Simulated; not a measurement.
## O in place of F: one defect, several hosts

Each run holds one such defect in a supercell of its host and relaxes the ions at the host's lattice; DFT with the program (plane waves and PAW, scalar-relativistic, PBE). A charged cell has a uniform background.

| host | source of the cell | atoms in the cell | neighbours in the host (Å) | after relaxing (Å) | change (%) | gap on the mesh (eV) | absolute moment (μB) |
| --- | --- | --- | --- | --- | --- | --- | --- |
| MgF2 (P4_2/mnm, rutile, cell charge -1) | COD | 36 | 3 Mg at 1.98–2.00 | 1.87–1.89 | -5.4 | 3.6 | run without spin |
| LiF (Fm-3m, rock salt) | COD | 54 | 6 Li at 2.01 | 2.03 | +0.9 | none | 1.0 |
| LiF (Fm-3m, rock salt, cell charge -1) | COD | 54 | 6 Li at 2.01 | 1.86 | -7.5 | 6.0 | run without spin |
| MgF2 (Pnnm, cell charge -1) | MP | 36 | 3 Mg at 2.02 | ? | ? | ? | run without spin |
| NaF (Fm-3m, rock salt, cell charge -1) | MP | 54 | 6 Na at 2.29 | 2.20 | -3.9 | 2.5 | run without spin |
| LaF3 (P-3c1, cell charge -1) | COD | 48 | 3 La at 2.42 | 2.27 | -6.4 | 4.5 | run without spin |

Problem. Estimate the withheld values for MgF2 (Pnnm, cell charge -1).

Solution. after relaxing (Å): 1.90; change (%): -6.0; gap on the mesh (eV): 3.4. The neighbours move outwards in 1 and inwards in 5 of the 6 cells. The change is +0.9 % in LiF (Fm-3m, rock salt) at one end and -7.5 % in LiF (Fm-3m, rock salt, cell charge -1) at the other. The cells differ in charge, which moves the neighbours as the host does. The rank correlation of the change with the host's own bond length is -0.17; the charge of the cells differs too.

A straight line through the other 5 rows, relaxed distance = 0.198 + 0.862 × host's bond length (rms miss 0.06 Å), gives 1.94 Å for host's bond length = 2.02, inside the range of the rows; the run gives 1.90 Å, no farther from the line than the rows themselves.

The perfect cells hold 36 to 54 atoms, so the defects feel their images. No gap above 0.1 eV remains in the cell of LiF (Fm-3m, rock salt), so the state there may be spread over the cell or only partly filled; the count of electrons, a small gap of the host in PBE or the small cell can cause that. The atoms started on their sites, so minima off the site may be missed. Runs in which the defect rebuilt its surroundings (a neighbour moved by more than 0.75 Å, or the shell split) are left out, so the table shows the tamer cases.

Run times: 6 timed runs behind this (inputs of 36 to 54 atoms) took 65 s to 4.2 min of wall time each (median 3.2 min), on 1 to 4 threads of various AMD EPYC, Arm Neoverse and Intel Xeon processors (where recorded). Launch command of the longest: `dft run input.yaml --threads 1 --pin off --max-ram 3072MiB --backend cpu --events-out ev --progress --plain --runs-dir out`. Some machines were shared, so the times are rough. The program was a development build.
